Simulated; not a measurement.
SnAs:

```
CELL_PARAMETERS angstrom
0.00000 2.84050 2.84050
2.84050 0.00000 2.84050
2.84050 2.84050 0.00000
ATOMIC_POSITIONS crystal
Sn 0.00000 0.00000 0.00000
As 0.50000 0.50000 0.50000
```

* Program: an electronic-structure code
* Task: relaxation of cell and atoms
* Functional: PBE
* Dispersion: D3(BJ)
* Potentials or basis: built-in PAW
* Cutoff: 420 eV (not typed: the program's choice for these potentials)
* k mesh: 8 × 8 × 8
* Occupations: fermi-dirac, width 0.05 eV
* Spin: no spin polarisation

At the start: volume 22.92 Å³/atom.

Question: How do energy, volume and symmetry change on relaxing?

Answer: It ends after 5 steps and the volume is 23.50 Å³/atom (+2.5 %); space group Fm-3m (No. 225, to 0.05 Å).

The path:
```csv
step,energy change (eV),largest force (eV/Å),volume (Å³)
1,0.0000,0.0000,45.84
2,-0.0007,0.0000,48.08
3,-0.0062,0.0000,47.04
4,-0.0062,0.0000,47.00
5,-0.0065,0.0000,47.00
```

Final structure:
```
Sn As
1.0
     0.00000    2.86424    2.86424
     2.86424    0.00000    2.86424
     2.86424    2.86424    0.00000
Sn As
1 1
Direct
  0.00000 0.00000 0.00000
  0.50000 0.50000 0.50000
```

Caveat: the plane-wave basis is chosen anew once the cell has moved, so the energies of steps on either side of that aren't comparable; pairwise dispersion overbinds metals, which lowers pressure and volume.

Timing: the PBE+D3(BJ) cell relaxation behind this (2 atoms in its input) took 4.2 s of wall time on 2 threads of Arm Neoverse V1, with a peak memory of 0.34 GiB. The command was `dft run input.yaml --threads 2 --pin off --max-ram 5120MiB --backend cpu --events-out ev --progress --plain --runs-dir out`. The host was shared with other jobs. The program was a development build.
